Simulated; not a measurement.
# TiH2 (I4/mmm), clamped-ion strain scan

Computed with DFT r2SCAN, scalar-relativistic, plane waves, PAW. The runs took a 500 eV cutoff, a Γ-centred 20×20×20 mesh and Gaussian smearing (0.15 eV). No spin polarisation. Energies are free energies at this smearing, counted from the undisturbed cell; pressure is positive in compression.

Zero of the scan (as given, not relaxed at this level; it stands at -2.8 GPa, and it needn't be the usual structure):

```
Ti H
1.0
    -1.59650    1.59650    2.13350
     1.59650   -1.59650    2.13350
     1.59650    1.59650   -2.13350
Ti H
1 2
Cartesian
  0.0000 0.0000 0.0000
  0.0000 1.5965 1.0668
  1.5965 0.0000 1.0668
```

The cell is strained by ε times the Voigt pattern (0, 0, 0, 1, 0, 0) (xx, yy, zz, yz, xz, xy; engineering shear) with fractional coordinates fixed. The cell is metallic on the mesh throughout.

ε, ΔE (meV/atom) and a bar:
```
  -0.0600        3.4 ##############################
  -0.0300        0.7 ######
   0.0000        0.0
   0.0075        0.0
   0.0150        0.2 #
   0.0225        0.4 ###
   0.0375        1.1 ##########
   0.0450        1.7 ###############
   0.0525        2.5 ######################
```

By symmetry 0.0600 repeats -0.0600, -0.0450 repeats 0.0450, 0.0300 repeats -0.0300, -0.0150 repeats 0.0150 in energy, with the opposite slope along the path.

Time and hardware: 9 of the runs behind this (r2SCAN single point; inputs of 3 atoms) needed 15 to 63 s of wall time each (median 51 s), on one thread of Arm Neoverse V2. Launch command: `dft run input.yaml --threads 1 --pin off --max-ram 2560MiB --backend cpu --events-out ev --progress --plain --runs-dir out`. The hosts were shared, and the program was a development build.
